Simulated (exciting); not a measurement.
# ZrB (Fm-3m) in exciting: reference runs

Reference runs on ZrB: the cell as given.

Program: exciting sodium. These are calculated values, not measurements. Logs are shortened: lines on timing, memory, paths and dates and some standing lists are left out, and cuts for length are marked.

**1. Starting point**

It takes space group Fm-3m (No. 225, cubic). The conventional cell has a = 4.650 Å, b = 4.650 Å, c = 4.650 Å, α = 90.00°, β = 90.00°, γ = 90.00°. Zr (site symmetry m-3m) has 6 B at 2.33 Å as nearest neighbours. B (site symmetry m-3m) has 6 Zr at 2.33 Å as nearest neighbours.

**2. Single point, PBEsol**

input.xml

```xml
<input>
  <title>ZrB</title>
  <structure speciespath="./" tshift="false">
    <crystal scale="1">
      <basevect>0.000000000000 4.393613239755 4.393613239755</basevect>
      <basevect>4.393613239755 0.000000000000 4.393613239755</basevect>
      <basevect>4.393613239755 4.393613239755 0.000000000000</basevect>
    </crystal>
    <species speciesfile="Zr.xml" rmt="2.3">
      <atom coord="0.000000000000 0.000000000000 0.000000000000"/>
    </species>
    <species speciesfile="B.xml" rmt="1.45">
      <atom coord="0.500000000000 0.500000000000 0.500000000000"/>
    </species>
  </structure>
  <groundstate do="fromscratch" ngridk="10 10 10" rgkmax="7" gmaxvr="14" lmaxapw="10" lmaxmat="10" lmaxvr="8" xctype="GGA_PBE_SOL" stype="Fermi Dirac" swidth="0.00183747" nempty="14" ValenceRelativity="iora*" epsengy="1e-05" epspot="1e-05" maxscl="60" tforce="true" outputlevel="normal"/>
  <properties>
    <chargedensityplot>
      <plot3d>
        <box grid="17 17 17">
          <origin coord="0 0 0"/>
          <point coord="1 0 0"/>
          <point coord="0 1 0"/>
          <point coord="0 0 1"/>
        </box>
      </plot3d>
    </chargedensityplot>
    <elfplot>
      <plot3d>
        <box grid="17 17 17">
          <origin coord="0 0 0"/>
          <point coord="1 0 0"/>
          <point coord="0 1 0"/>
          <point coord="0 0 1"/>
        </box>
      </plot3d>
    </elfplot>
    <exccplot>
      <plot3d>
        <box grid="17 17 17">
          <origin coord="0 0 0"/>
          <point coord="1 0 0"/>
          <point coord="0 1 0"/>
          <point coord="0 0 1"/>
        </box>
      </plot3d>
    </exccplot>
  </properties>
</input>
```

Potentials or basis: all-electron LAPW+lo, shipped species files, valence relativity iora*.

Started as:

```bash
> OMP_NUM_THREADS=1 exciting_smp
```

INFO.OUT:

```text
================================================================================
EXCITING SODIUM started
[... 10 lines left out ...]

 Lattice vectors (cartesian) :
      0.0000000000      4.3936132398      4.3936132398
      4.3936132398      0.0000000000      4.3936132398
      4.3936132398      4.3936132398      0.0000000000

 Reciprocal lattice vectors (cartesian) :
     -0.7150362315      0.7150362315      0.7150362315
      0.7150362315     -0.7150362315      0.7150362315
      0.7150362315      0.7150362315     -0.7150362315

 Unit cell volume                           :     169.6271902835
 Brillouin zone volume                      :       1.4623257806

 Species :    1 (Zr)
     parameters loaded from                 :    Zr.xml
     name                                   :    zirconium
     nuclear charge                         :     -40.00000000
     electronic charge                      :      40.00000000
     atomic mass                            :  166291.17910000
     muffin-tin radius                      :       2.30000000
     # of radial points in muffin-tin       :     400

     atomic positions (lattice) :
       1 :   0.00000000  0.00000000  0.00000000

 Species :    2 (B)
     parameters loaded from                 :    B.xml
     name                                   :    boron
     nuclear charge                         :      -5.00000000
     electronic charge                      :       5.00000000
     atomic mass                            :   19707.24741000
     muffin-tin radius                      :       1.45000000
     # of radial points in muffin-tin       :     250

     atomic positions (lattice) :
       1 :   0.50000000  0.50000000  0.50000000

 Total number of atoms per unit cell        :       2

 Spin treatment                             :    spin-unpolarised

 Number of Bravais lattice symmetries       :      48
 Number of crystal symmetries               :      48

 k-point grid                               :      10   10   10
 Total number of k-points                   :      47
 k-point set is reduced with crystal symmetries

 R^MT_min * |G+k|_max (rgkmax)              :       7.00000000
 Species with R^MT_min                      :       2 (B)
 Maximum |G+k| for APW functions            :       4.82758621
 Maximum |G| for potential and density      :      14.00000000

 G-vector grid sizes                        :      30    30    30
 Total number of G-vectors                  :    7799

 Maximum angular momentum used for
     APW functions                          :      10
     computing H and O matrix elements      :      10
     potential and density                  :       8
     inner part of muffin-tin               :       2

 Total nuclear charge                       :     -45.00000000
 Total electronic charge                    :      45.00000000
 Total core charge                          :      30.00000000
 Total valence charge                       :      15.00000000

 Number of empty states                     :      14
 Total number of valence states             :      22

 Maximum Hamiltonian size                   :     349
 Maximum number of plane-waves              :     332
 Total number of local-orbitals             :      17

 Exchange-correlation type                  :      22
     PBEsol, Phys. Rev. Lett. 100, 136406 (2008)
     Generalised gradient approximation (GGA)

[... 20 lines left out ...]
+ SCF iteration number :    1                                                  +
++++++++++++++++++++++++++++++++++++++++++++++++++++++++++++++++++++++++++++++++
 Total energy                               :     -3617.15019325
 _______________________________________________________________
 Fermi energy                               :         0.36963416
 Kinetic energy                             :      3744.92657523
 Coulomb energy                             :     -7245.80708394
 Exchange energy                            :      -113.73824010
 Correlation energy                         :        -2.53144444

 DOS at Fermi energy (states/Ha/cell)       :        31.25610953

 Electron charges :
     core                                   :        30.00000000
     core leakage                           :         0.00080140
     valence                                :        15.00000000
     interstitial                           :         4.38935364
     charge in muffin-tin spheres :
                  atom     1    Zr          :        37.15045529
                  atom     2     B          :         3.46019106
     total charge in muffin-tins            :        40.61064636
     total charge                           :        45.00000000
[... 246 lines left out ...]
 Electron charges :
     core                                   :        30.00000000
     core leakage                           :         0.00081688
     valence                                :        15.00000000
     interstitial                           :         4.34630789
     charge in muffin-tin spheres :
                  atom     1    Zr          :        37.44622633
                  atom     2     B          :         3.20746579
     total charge in muffin-tins            :        40.65369211
     total charge                           :        45.00000000

 RMS change in effective potential (target) :  0.568644E-01  ( 0.100000E-04)
 Absolute change in total energy   (target) :  0.553077E-01  ( 0.100000E-04)
 Charge distance                   (target) :  0.541182E-03  ( 0.100000E-04)
 Abs. change in max-nonIBS-force   (target) :   0.00000      ( 0.500000E-04)

++++++++++++++++++++++++++++++++++++++++++++++++++++++++++++++++++++++++++++++++
[... 5 further cycles ...]
+ SCF iteration number :   16                                                  +
++++++++++++++++++++++++++++++++++++++++++++++++++++++++++++++++++++++++++++++++
 Total energy                               :     -3621.93811629
 _______________________________________________________________
 Fermi energy                               :         0.40174007
 Kinetic energy                             :      3741.64758281
 Coulomb energy                             :     -7247.23854835
 Exchange energy                            :      -113.80824206
 Correlation energy                         :        -2.53890869

 DOS at Fermi energy (states/Ha/cell)       :        26.74819418

 Electron charges :
     core                                   :        30.00000000
     core leakage                           :         0.00081686
     valence                                :        15.00000000
     interstitial                           :         4.34764810
     charge in muffin-tin spheres :
                  atom     1    Zr          :        37.44356292
                  atom     2     B          :         3.20878898
     total charge in muffin-tins            :        40.65235190
     total charge                           :        45.00000000
[... 251 lines left out ...]
 Electron charges :
     core                                   :        30.00000000
     core leakage                           :         0.00081686
     valence                                :        15.00000000
     interstitial                           :         4.34768140
     charge in muffin-tin spheres :
                  atom     1    Zr          :        37.44348637
                  atom     2     B          :         3.20883224
     total charge in muffin-tins            :        40.65231860
     total charge                           :        45.00000000

 RMS change in effective potential (target) :  0.396165E-06  ( 0.100000E-04)
 Absolute change in total energy   (target) :  0.229053E-05  ( 0.100000E-04)
 Charge distance                   (target) :  0.697008E-08  ( 0.100000E-04)
 Abs. change in max-nonIBS-force   (target) :   0.00000      ( 0.500000E-04)

++++++++++++++++++++++++++++++++++++++++++++++++++++++++++++++++++++++++++++++++
| Convergency criteria checked for the last 2 iterations                       +
| Convergence targets achieved. Performing final SCF iteration                 +
++++++++++++++++++++++++++++++++++++++++++++++++++++++++++++++++++++++++++++++++
 Total energy                               :     -3621.93624745
 _______________________________________________________________
 Fermi energy                               :         0.40174054
 Kinetic energy                             :      3741.64907248
 Coulomb energy                             :     -7247.23820006
 Exchange energy                            :      -113.80821244
 Correlation energy                         :        -2.53890744

 DOS at Fermi energy (states/Ha/cell)       :        26.75423829

 Electron charges :
     core                                   :        30.00000000
     core leakage                           :         0.00081686
     valence                                :        15.00000000
     interstitial                           :         4.34768140
     charge in muffin-tin spheres :
                  atom     1    Zr          :        37.44348637
                  atom     2     B          :         3.20883223
     total charge in muffin-tins            :        40.65231860
     total charge                           :        45.00000000

++++++++++++++++++++++++++++++++++++++++++++++++++++++++++++++++++++++++++++++++
+ Self-consistent loop stopped                                                 +
++++++++++++++++++++++++++++++++++++++++++++++++++++++++++++++++++++++++++++++++
 STATE.OUT is written

--------------------------------------------------------------------------------
- Writing atomic positions and forces                                          -
--------------------------------------------------------------------------------

 Atomic positions (lattice) :
 atom     1  Zr  :     0.00000000    0.00000000    0.00000000
 atom     2   B  :     0.50000000    0.50000000    0.50000000

 Total atomic forces including IBS (cartesian) :
 atom     1  Zr  :     0.00000000   -0.00000000   -0.00000000
 atom     2   B  :    -0.00000000    0.00000000    0.00000000

 Atomic force components including IBS (cartesian) :
 atom     1  Zr  :    -0.00000000    0.00000000    0.00000000   HF force
                 :    -0.00000000    0.00000000    0.00000000   core correction
                 :    -0.00000000    0.00000000    0.00000000   IBS correction
 atom     2   B  :     0.00000000   -0.00000000   -0.00000000   HF force
                 :     0.00000000   -0.00000000   -0.00000000   core correction
                 :     0.00000000   -0.00000000   -0.00000000   IBS correction

********************************************************************************
[... 7 lines left out ...]
| EXCITING SODIUM stopped                                                      =
================================================================================
```

It took 2.9 min on 1 thread of Arm Neoverse V2, shared host; peak memory 0.13 GiB.

Results:

```
Free energy                                       : -98557.9143 eV
Band gap on the k mesh                            : none (metal or under the smearing width)
All electrons inside the program's atomic spheres : Zr 37.44; B 3.21 (radii Zr 2.3, B 1.45 bohr)
```

Levels at points of the mesh, in eV from the Fermi level:
```csv
k point,band 5,band 6,band 7,band 8,band 9,band 10,band 11,band 12
"(0.00, 0.00, 0.00)",-8.30,1.90,1.90,1.90,3.70,3.70,3.85,3.85
"(0.50, 0.00, 0.00)",-4.20,-3.54,-1.41,-1.41,5.77,5.77,7.38,8.25
"(0.50, 0.50, 0.00)",-6.46,-1.15,-0.28,2.57,2.57,5.49,6.94,6.94
```

Caveat: the log's total energy holds no entropy term; the free energy is that total less TS from the occupations.
